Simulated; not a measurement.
**Calculated 17O NMR of the central transition for VOF3**

Cell: a Materials Project structure (computed, not necessarily an observed phase).

Space group P-1 (No. 2); a = 5.2922, b = 5.4995, c = 9.3305 Å, α = 88.82°, β = 89.93°, γ = 88.91°.

```csv
site,Wyckoff,site symmetry,x,y,z
V1,2i,1,0.5683,0.7705,0.2505
V2,1g,-1,0.0000,0.5000,0.5000
V4,1a,-1,0.0000,0.0000,0.0000
O5,2i,1,0.7222,0.9477,0.1253
O6,2i,1,0.8017,0.6986,0.3722
F9,2i,1,0.6094,0.0078,0.6560
F10,2i,1,0.2023,0.8068,0.1190
F11,2i,1,0.0862,0.7612,0.5965
F12,2i,1,0.9174,0.7393,0.9026
F13,2i,1,0.2795,0.5389,0.3838
F14,2i,1,0.4413,0.5070,0.8402
```

One atom of each set is listed.

The numbers come from a DFT calculation (PBE, plane waves and PAW, scalar-relativistic, 420 eV cutoff, Γ-centred 4×4×3 k-points, Fermi–Dirac smearing 0.02 eV).

17O has I = 5/2 and Q = -25.58 mb (Pyykkö 2018); at 9.4 T its Larmor frequency is ν₀ = 54.3 MHz. Only the quadrupole interaction is simulated: positions count from each site's isotropic chemical shift, and J coupling is left out, as are shift anisotropy and dipolar coupling, which fast spinning averages.

(1) Simulate the second-order pattern (fast magic-angle spinning, Gaussian broadening 0.05 kHz) of site O5 (2 V at 1.72–1.90 Å, angle 150°).

## Answers

(1) The calculation gives C_Q = -2.37 MHz and η = 0.64, so ν_Q = 0.356 MHz and the centre of gravity lies at -13.0 ppm (-0.706 kHz).

offset (kHz), height and a bar:
```
   -1.745          0 
   -1.686          1 
   -1.628          7 ##
   -1.569          8 ##
   -1.511          8 ###
   -1.452          9 ###
   -1.393         18 #####
   -1.335         23 #######
   -1.276         25 #######
   -1.218         26 ########
   -1.159         28 ########
   -1.101         30 #########
   -1.042         34 ##########
   -0.983         39 ############
   -0.925         66 ####################
   -0.866        100 ##############################
   -0.808         76 #######################
   -0.749         70 #####################
   -0.691         71 #####################
   -0.632         83 #########################
   -0.573         85 #########################
   -0.515         64 ###################
   -0.456         55 #################
   -0.398         49 ###############
   -0.339         45 #############
   -0.281         42 ############
   -0.222         39 ############
   -0.163         37 ###########
   -0.105         35 ##########
   -0.046         24 #######
    0.012          2 #
    0.071          0
```

At O5 V_zz runs parallel to the line that joins its two neighbours (within 3°).

The largest force is 0.8 eV/Å, so the atoms aren't at the calculated equilibrium and relaxing them would move these values.

The run took 36 s of wall time (36 s of CPU time) and 0.87 GiB at its peak, on 1 thread of Intel Xeon 6975P-C (Granite Rapids) (x86_64; 24 cores open to the job, memory cap 2.5 GiB, no GPU), a shared host with a load of 0.5 a core.
